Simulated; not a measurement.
Set up this calculation, as the native input.

```yaml
Task: single point
Functional: PBEsol
Potentials_or_basis: built-in PAW
Cutoff: "420 eV (not typed: the program's choice for these potentials)"
k_mesh: 5 × 5 × 5
Occupations: fermi-dirac, width 0.05 eV
Spin: collinear spin, ferromagnetic start
Starting_moments: "[0.0, 3.0, 0.0, 0.0, 0.0] μB"
```

Crystal: SrFeO3.

```
Sr Fe O
1.0
     3.82881    0.00000    0.00000
     0.00000    3.82881    0.00000
     0.00000    0.00000    3.82881
Sr Fe O
1 1 3
Direct
  0.00000 0.00000 0.00000
  0.50000 0.50000 0.50000
  0.50000 0.50000 0.00000
  0.50000 0.00000 0.50000
  0.00000 0.50000 0.50000
```

The cell is a database's computed one.

The input as run:

input.yaml

```yaml
crystal:
  lattice:
    - [3.8288137933, 0.0, 0.0]
    - [0.0, 3.8288137933, 0.0]
    - [0.0, 0.0, 3.8288137933]
  atoms:
    - { symbol: Sr, position: [0.0, 0.0, 0.0] }
    - { symbol: Fe, position: [0.5, 0.5, 0.5], spin: 3.0 }
    - { symbol: O, position: [0.5, 0.5, 0.0] }
    - { symbol: O, position: [0.5, 0.0, 0.5] }
    - { symbol: O, position: [0.0, 0.5, 0.5] }
hamiltonian:
  xc: pbesol
  pseudopotentials: { kind: paw }
magnetization:
  spin_polarized: true
kpoints:
  mp_grid: { grid: [5, 5, 5] }
scf:
  occupations: { method: fermi_dirac, width: 0.05 }
output:
  forces: true
  stress: true
  eigenvalues: true
```

Potentials or basis: built-in PAW.

Command:

```sh
$ dft run input.yaml --threads 2 --pin off --max-ram 5632MiB --backend cpu --events-out ev --progress --plain --runs-dir out
```

It gave:

```yaml
Pressure: -7.1 GPa
Band_gap_on_the_k_mesh: none (metal or under the smearing width)
Net_moment: 3.10 μB per cell
Absolute_moment: 3.24 μB per cell
Site_moments: Sr +0.01; Fe +2.44; O +0.12 μB
```

Caveat: the pressure holds a Pulay correction of +0.7 GPa for the finite cutoff; a cell with one magnetic atom can't hold antiferromagnetic order, which such compounds often take; semilocal functionals often make such compounds metallic where correlation or magnetic order opens a gap, which also shifts bond lengths; the PAW data sets come from PBE, with cores solved anew for the run's functional, which leaves a small shift of forces and pressure.

It took 2.1 s on 2 threads of Intel(R) Xeon(R) Platinum 8259CL CPU @ 2.50GHz (Skylake/Cascade Lake), on a shared host, peak memory 0.4 GiB.
